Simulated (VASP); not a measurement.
Input of a VASP 6.6.1 run:

Contents of INCAR:

```
  PREC = Accurate
  ENCUT = 600
  EDIFF = 1E-7
  ISMEAR = 0
  SIGMA = 0.02
  LREAL = F
  LASPH = T
  NELM = 60
  ALGO = Normal
  ISIF = 3
  LWAVE = F
  LCHARG = F
  GGA = PS
  IBRION = 2
  NSW = 100
  EDIFFG = -0.005
```

File KPOINTS:

```
Automatic mesh
0
Gamma
  6 6 6
```

Contents of POSCAR:

```
RbCl
1.0
    3.7400000000      0.0000000000      0.0000000000
    0.0000000000      3.7400000000      0.0000000000
    0.0000000000      0.0000000000      3.7400000000
Rb Cl
1 1
Direct
    0.0000000000      0.0000000000      0.0000000000
    0.5000000000      0.5000000000      0.5000000000
```

Potentials or basis: VASP PAW PBE potentials, release 64 (Rb_sv, Cl).

Launch:

```bash
$ cat potpaw_PBE.64/Rb_sv/POTCAR potpaw_PBE.64/Cl/POTCAR > POTCAR
$ mpirun -np 1 vasp_std > vasp.out
```

Q: Estimate the relaxed cell.

A: a = 3.891 Å, b = 3.891 Å, c = 3.891 Å, α = 90.00°, β = 90.00°, γ = 90.00°.

Q: Estimate the space group after relaxing (to 0.05 Å).

A: Pm-3m (No. 221).

Final structure:
```cif
data_structure
_symmetry_space_group_name_H-M 'P 1'
_symmetry_Int_Tables_number 1
_cell_length_a 3.8911
_cell_length_b 3.8911
_cell_length_c 3.8911
_cell_angle_alpha 90.000
_cell_angle_beta 90.000
_cell_angle_gamma 90.000
_cell_volume 58.91
loop_
_atom_site_label
_atom_site_type_symbol
_atom_site_fract_x
_atom_site_fract_y
_atom_site_fract_z
_atom_site_occupancy
Rb1 Rb 0.00000 0.00000 0.00000 1
Cl1 Cl 0.50000 0.50000 0.50000 1
```

 Zero-point motion and thermal expansion aren't in these numbers.

Timing: the PBEsol cell relaxation behind this (2 atoms in its input) needed 43 s on one MPI rank of Intel Xeon Platinum 8375C (Ice Lake). The host was shared with other jobs.
